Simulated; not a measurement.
The calculation used DFT PBE, scalar-relativistic, plane waves, PAW.

Plane waves to 420 eV, a k mesh through Γ of 12×12×12 on the computed 5-atom cell and Gaussian smearing (0.10 eV); no spin polarisation.

Structure with the computed forces (eV/Å) in the last three columns:

```xyz
5
Lattice="1.7668 1.0201 13.6024 -1.7668 1.0201 13.6024 0.0000 -2.0401 13.6024" Properties=species:S:1:pos:R:3:forces:R:3 pbc="T T T" pressure_GPa=7.75
Sb    0.0000    0.0000    0.0000    0.0000    0.0000    0.0000
Pb    0.0000    0.0000   24.9912    0.0000    0.0000   -1.4320
Pb    0.0000    0.0000    8.0372    0.0000    0.0000    0.7280
Pb    0.0000    0.0000   32.7700    0.0000    0.0000   -0.7280
Pb    0.0000    0.0000   15.8160    0.0000    0.0000    1.4320
```

Stress tensor (GPa, compression positive):

```
7.13 0.00 0.00
0.00 7.13 0.00
0.00 0.00 9.00
```

Spin–orbit coupling is left out, which can shift energies with elements as heavy as these.

Timing: the PBE single point behind this (5 atoms in its input) took 92 s on one thread (processor not recorded). Launch command: `dft run input.yaml --threads 1 --pin off --max-ram 1331MiB --backend cpu --events-out ev --progress --plain --runs-dir out`. The program was a development build.
